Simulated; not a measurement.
Ru under changes of volume

One of the cells (13.575 Å³/atom); the others are scaled copies at fixed shape and fractional positions:

```
Ru
1.0
     2.70580    0.00000    0.00000
    -1.35290    2.34329    0.00000
     0.00000    0.00000    4.28190
Ru
2
Direct
  0.66667 0.33333 0.75000
  0.33333 0.66667 0.25000
```

- Program: an electronic-structure code
- Functional: r2SCAN
- Potentials or basis: all-electron LAPW, scalar-relativistic
- Cutoff: 281 eV (chosen from the basis error)
- Basis error allowed: 0.001 eV/atom
- k mesh: 11 × 11 × 6
- Occupations: fermi-dirac, width 0.05 eV
- Spin: no spin polarisation

```csv
volume (Å³/atom),energy over the lowest point (meV/atom),pressure (GPa)
12.760,46.25,21.6
13.032,17.30,12.9
13.303,2.39,5.0
13.575,0.00,-1.9
13.846,8.76,-8.1
14.118,?,?
14.389,54.90,-18.5
```

What does the run at 14.118 Å³/atom give?

Energy over the lowest point 27.43 meV/atom; pressure -13.6 GPa.

Worked out: A Birch-Murnaghan fit of order 3 (a polynomial in V^(-2/3)) to the other rows has its minimum at 13.49 Å³/atom with B0 = V·E''(V) = 338 GPa and B' = 4.7 at fixed shape and positions, which overstates the stiffness. It gives 27.44 meV/atom at 14.118 Å³/atom, against the run's 27.43, and -dE/dV = -13.7 GPa, against -13.6.

Energies are extrapolated to zero smearing.

The runs don't all hold the same shells in valence.

Run times: 7 timed runs behind this (r2SCAN single point; inputs of 2 atoms) took 14 to 20 s of wall time each (median 18 s), on one thread of AMD EPYC 7R13 (Zen 3). Launch command: `dft run input.yaml --threads 1 --pin off --max-ram 3072MiB --backend cpu --events-out ev --progress --plain --runs-dir out`. The hosts were shared, and the program was a development build.
